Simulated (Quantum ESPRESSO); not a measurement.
# LiO under changes of volume

One of the cells (8.175 Å³/atom); the others are scaled copies at fixed shape and fractional positions:

```
O Li
1.0
     2.53812    0.00000    0.00000
     0.00000    2.53812    0.00000
     0.00000    0.00000    2.53812
O Li
1 1
Direct
  0.00000 0.00000 0.00000
  0.50000 0.50000 0.50000
```

The cell comes from a database or a generator and needn't be the stable form of this composition.

- Program: Quantum ESPRESSO 7.5
- Functional: PBE
- Potentials or basis: SSSP 1.3 efficiency PBE
- Cutoff: 748 eV
- Density cutoff: 5987 eV
- k mesh: 10 × 10 × 10
- Occupations: fermi-dirac, width 0.05 eV
- Spin: no spin polarisation

```csv
volume (Å³/atom),energy over the lowest point (meV/atom),pressure (GPa)
7.685,0.00,0.5
7.848,?,?
8.012,2.50,-3.0
8.175,6.24,-4.5
8.339,11.40,-5.8
8.502,17.82,-7.0
8.666,25.40,-8.0
```

**Question.** What does the run at 7.848 Å³/atom give?

**Answer.** Energy over the lowest point 0.37 meV/atom; pressure -1.4 GPa.

Worked out: A Birch-Murnaghan fit of order 3 (a polynomial in V^(-2/3)) to the other rows has its minimum at 7.74 Å³/atom with B0 = V·E''(V) = 90 GPa and B' = 4.4. It gives 0.35 meV/atom at 7.848 Å³/atom, against the run's 0.37, and -dE/dV = -1.3 GPa, against -1.4.

Energies are extrapolated to zero smearing.

Caveats: an odd number of electrons without spin polarisation forces a metal; a magnetic or distorted state may lie lower.

Cost: 7 timed runs behind this (PBE single point; inputs of 2 atoms) needed 4.3 to 4.9 s of wall time each (median 4.8 s), on one thread of Arm Neoverse V2. Launch command: `OMP_NUM_THREADS=1 pw.x -in pw.in > pw.out`. The hosts were shared with other jobs.
